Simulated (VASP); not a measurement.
# EuS under changes of volume

One of the cells (26.952 Å³/atom); the others are scaled copies at fixed shape and fractional positions:

```
Eu S
1.0
     0.00000    2.99823    2.99823
     2.99823    0.00000    2.99823
     2.99823    2.99823    0.00000
Eu S
1 1
Direct
  0.00000 0.00000 0.00000
  0.50000 0.50000 0.50000
```

```yaml
Program: VASP 6.6.1
Functional: PBE
Potentials_or_basis: VASP PAW PBE potentials, release 64 (Eu, S)
Cutoff: 520 eV
k_mesh: 8 × 8 × 8
Occupations: fermi-dirac, width 0.05 eV
Spin: collinear spin, ferromagnetic start
Starting_moments: "[7.0, 0.0] μB"
```

```tsv
volume (Å³/atom)	energy over the lowest point (meV/atom)	pressure (GPa)	moment (μB per cell)
24.838	0.00	0.1	6.96
25.367	1.15	-1.0	6.97
25.895	5.67	-2.0	6.97
26.952	23.33	-3.6	6.98
27.481	35.90	-4.3	6.99
28.009	?	?	?
```

Question: What does the run at 28.009 Å³/atom give?

Answer: Energy over the lowest point 50.64 meV/atom; pressure -4.9 GPa; moment 6.99 μB per cell.

Worked out: A Birch-Murnaghan fit of order 3 (a polynomial in V^(-2/3)) to the other rows has its minimum at 24.93 Å³/atom with B0 = V·E''(V) = 53 GPa and B' = 4.4. It gives 50.56 meV/atom at 28.009 Å³/atom, against the run's 50.64, and -dE/dV = -4.7 GPa, against -4.9. A straight line through the other rows of the moment, of slope 0.0101 μB per Å³/atom, extrapolates to 6.99 μB, against the run's 6.99.

Energies are extrapolated to zero smearing.

Caveats: a cell with one magnetic atom can't hold antiferromagnetic order, which such compounds often take; without U or exact exchange the f levels are misplaced, which can close gaps and shift moments and volumes.

Timing: 6 timed runs behind this (PBE equation of state; inputs of 2 atoms) took 52 to 63 s of wall time each (median 56 s), on one MPI rank of Intel Xeon Platinum 8559C (Emerald Rapids). Launch command: `mpirun -np 1 vasp_std > vasp.out`. The hosts were shared with other jobs.
